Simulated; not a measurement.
Crystal: YbNi2.

```
Yb Ni
1.0
     0.00000    3.54950    3.54950
     3.54950    0.00000    3.54950
     3.54950    3.54950    0.00000
Yb Ni
2 4
Direct
  0.75000 0.75000 0.75000
  0.50000 0.50000 0.50000
  0.12500 0.62500 0.12500
  0.12500 0.12500 0.62500
  0.62500 0.12500 0.12500
  0.12500 0.12500 0.12500
```

Base run:

```yaml
Program: an electronic-structure code
Functional: PBE
Potentials_or_basis: built-in PAW
Cutoff: "420 eV (not typed: the program's choice for these potentials)"
k_mesh: 6 × 6 × 6
Occupations: fermi-dirac, width 0.05 eV
Spin: collinear spin, ferromagnetic start
Starting_moments: "[2.0, 2.0, 2.0, 2.0, 2.0, 2.0] μB"
Fixed_moment: 12 μB
```

Its results: pressure 16.4 GPa; site moments Yb +1.58; Ni +1.59 μB.

Task: After a change of settings the same cell gave: pressure 7.4 GPa; site moments Yb +0.69; Ni +0.96 μB. Which change was it?
A. fixed moment from 12 μB to 1.5 μB; moments at the start from [2.0, 2.0, 2.0, 2.0, 2.0, 2.0] to [0.25, 0.25, 0.25, 0.25, 0.25, 0.25]
B. fixed moment from 12 μB to 6 μB; moments at the start from [2.0, 2.0, 2.0, 2.0, 2.0, 2.0] to [1.0, 1.0, 1.0, 1.0, 1.0, 1.0]
C. fixed moment from 12 μB to 4.5 μB; moments at the start from [2.0, 2.0, 2.0, 2.0, 2.0, 2.0] to [0.75, 0.75, 0.75, 0.75, 0.75, 0.75]
D. fixed moment from 12 μB to 9 μB; moments at the start from [2.0, 2.0, 2.0, 2.0, 2.0, 2.0] to [1.5, 1.5, 1.5, 1.5, 1.5, 1.5]

Result: B.

Caveats: the total moment is fixed, so each spin has its own Fermi level; the thresholds are loose for stress.

Timing: 7 timed runs behind this (PBE single point; inputs of 6 atoms) took 18 to 26 s of wall time each (median 21 s), on 2 threads of Arm Neoverse V1. Launch command: `dft run input.yaml --threads 2 --pin off --max-ram 5632MiB --backend cpu --events-out ev --progress --plain --runs-dir out`. The hosts were shared with other jobs. The program was a development build.
